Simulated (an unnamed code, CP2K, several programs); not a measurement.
Energy against volume for a 7-atom cell of MgScAlO₄ (R3m) from a materials database, at fixed shape and fractional coordinates, computed by several methods (PBE and r2SCAN, where shown, with plane waves in the unnamed code); the cell shown is that of r2SCAN. With free coordinates or axes held, a curve is too stiff, and on another method's shape its minimum isn't the method's own volume. Space group R3m (No. 160), trigonal; conventional cell a = 3.240 Å, c = 24.817 Å, 10.75 Å³ an atom. Mg is surrounded by 4 O at 1.95–1.98 Å; Sc is surrounded by 6 O at 2.13 Å; Al is surrounded by 5 O at 1.85–1.87 Å; O is surrounded by 3 Al at 1.87 Å; O is surrounded by 1 Al at 1.86 Å and 3 Mg at 1.95 Å; O is surrounded by 1 Mg at 1.98 Å and 3 Sc at 2.13 Å; O is surrounded by 1 Al at 1.85 Å and 3 Sc at 2.13 Å. The values are computed, spin-unpolarised, and not measurements. Energies count from each curve's lowest point; fits are third-order Birch-Murnaghan.

```xyz
7
Lattice="1.6202 0.9354 8.2725 -1.6202 0.9354 8.2725 0.0000 -1.8708 8.2725" Properties=species:S:1:pos:R:3 pbc="T T T"
Mg    0.0000    0.0000   19.4327
Sc    0.0000    0.0000   24.7070
Al    0.0000    0.0000    5.2902
O     0.0000    0.0000   21.8142
O     0.0000    0.0000    3.4258
O     0.0000    0.0000   17.4549
O     0.0000    0.0000    7.1375
```

Q: PBE, on the shape of its own relaxed cell, gives
```tsv
V (Å³/atom)	E (meV/atom)
10.374	23.14
10.705	5.50
11.036	0.00
11.367	4.98
11.698	18.91
```
What equilibrium volume and bulk modulus follow?

A: V₀ = 11.04 Å³ an atom and B₀ = 168 GPa.

PBE/SZV (CP2K), on the shape of the cell shown:
```
V (Å³/atom)  E (meV/atom)
      9.457        228.26
     10.101         80.63
     10.746          0.00
     11.391         14.58
     12.036         23.59
```
The points scatter about a smooth fit, so no fit is quoted.

PBE/DZVP (CP2K), on the shape of the cell shown:

| V (Å³/atom) | E (meV/atom) |
| --- | --- |
| 9.457 | 172.24 |
| 10.101 | 55.18 |
| 10.746 | 0.00 |
| 11.391 | 38.60 |
| 12.036 | 67.39 |

The points scatter about a smooth fit, so no fit is quoted.

Q: r2SCAN, on the shape of its own relaxed cell, gives

| V (Å³/atom) | E (meV/atom) |
| --- | --- |
| 10.101 | 24.91 |
| 10.424 | 5.93 |
| 10.746 | 0.00 |
| 11.069 | 5.30 |
| 11.391 | 20.26 |

What equilibrium volume and bulk modulus follow?

A: V₀ = 10.75 Å³ an atom and B₀ = 186 GPa.

light PBE (260 eV, its own mesh), on the shape of the cell shown:
```csv
V (Å³/atom),E (meV/atom)
9.886,74.62
10.316,34.97
10.746,12.88
11.176,0.00
11.606,8.53
12.036,28.74
```
The points scatter about a smooth fit, as a low cutoff and a light mesh can make them, so no fit is quoted.

Wall time of the runs with 7 atoms in the input, where recorded: PBE single point in the unnamed code (11 runs), 0.67 to 3.6 s each; r2SCAN single point in the unnamed code (4 runs), 6.5 to 8 s each. They ran on 2 threads of Intel Xeon 6975P-C (Granite Rapids). The times give a sense of scale, and aren't a controlled comparison. The hosts were shared with other jobs. The unnamed code was a development build.
